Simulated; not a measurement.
## ZrCo3B2: strain energy, fitted

ZrCo3B2, P6/mmm, a = 4.795 Å, c = 3.022 Å. The structure is a COD entry; whether it is the stable form wasn't checked. The program: PBEsol, PAW, 420 eV, Γ-centred 12×12×12 mesh on 6 atoms, Gaussian smearing 0.10 eV; no spin polarisation. Series: uniaxial strain along c, with a, b and atoms relaxed; x is the strain in per cent. y is the free energy over the unstrained cell, V0 = 10.030 Å³/atom.

| x (%) | y (meV/atom) |
| --- | --- |
| -3.0 | ? |
| -2.0 | 2.69 |
| -1.0 | 0.73 |
| 0.0 | 0.00 |
| 1.0 | 0.80 |
| 2.0 | 3.28 |
| 3.0 | 7.61 |

Fit y = c2 x² + c3 x³ to the other rows, turn c2 into a modulus, and predict the missing energy.

Least squares on the rows shown. y = 0.7441 x² + 0.03428 x³. In eV per unit strain² c2 is 7.441; this is Young's modulus along the axis (E = ½ Y V0 ε²): 2 × 7.441 × 160.2 / (10.030) = 238 GPa. At x = -3.0 the fit asked for gives 5.77 meV/atom. The run gave 5.62 meV/atom, so the fit is 0.15 meV/atom too high, a small miss on the scale of the series.

Wall times with 6 atoms in the input, where recorded: PBEsol single point, 6.2 s; PBEsol cell relaxation (6 runs), 46 to 70 s each. They ran on one thread of AMD EPYC 9R45 (Zen 5). The times give a sense of scale, and aren't a controlled comparison. The hosts were shared, so the times are rough. The program was a development build.
